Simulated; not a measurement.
TiS3

We look at TiS3: the coordinates of a database entry, unrelaxed (space group P2_1/m), with 8 atoms per cell. Forces or pressure are large there, so the entry is far from the computed equilibrium and may be faulty or of a sample under other conditions, or the chosen U doesn't suit it. Source: COD entry 1520546; it may be a high-temperature, high-pressure or metastable form.

```yaml
crystal:
  lattice:
    - [4.94760, 0.00000, 0.00000]
    - [0.00000, 3.37870, 0.00000]
    - [-1.15954, 0.00000, 8.67071]
  atoms:
    - { symbol: Ti, position: [0.28720, 0.25000, 0.15100] }
    - { symbol: Ti, position: [0.71280, 0.75000, 0.84900] }
    - { symbol: S, position: [0.46140, 0.25000, 0.67640] }
    - { symbol: S, position: [0.53860, 0.75000, 0.32360] }
    - { symbol: S, position: [0.76010, 0.25000, 0.05140] }
    - { symbol: S, position: [0.23990, 0.75000, 0.94860] }
    - { symbol: S, position: [0.88830, 0.25000, 0.67300] }
    - { symbol: S, position: [0.11170, 0.75000, 0.32700] }
```

Atoms are numbered from 1 in the order listed.

Theory: DFT, PBE+U, PAW, plane waves, scalar-relativistic (development build ahead of 0.2.0).

```
Hubbard term (Dudarev form) : U − J = 3 eV on Ti d, on Löwdin-orthonormalised all-electron atomic orbitals
Plane-wave cutoff           : 420 eV
k-point mesh                : 4×6×3 (Γ-centred)
Occupations                 : Gaussian smearing, 0.05 eV
```

Only collinear orders within this cell were tried; the true ground state may need a larger cell.

Plain SCF: the run stops at the first self-consistent solution.

Q: The cell was converged 5 times from various starts and settings. Describe the lowest state found.

A: Non-magnetic, a gap of 0.55 eV on the k-mesh.

Q: Which atoms feel the largest force in the lowest state, and how large is it?

A: S7, S8: 1.03 eV/Å.

Launched as:
```sh
dft run input.yaml --threads 2 --pin off --max-ram 5120MiB --backend cpu --events-out ev --progress --plain --runs-dir out
```

Machine: 2 threads of Arm Neoverse V1 (shared host).

Q: About how long does the run “opposed moments +-, plain SCF [Ti1 1.00, Ti2 -1.00 μB]” take there, and how much memory does it need?

A: 51 s, 0.58 GiB (19 iterations, 28 k-points after symmetry).
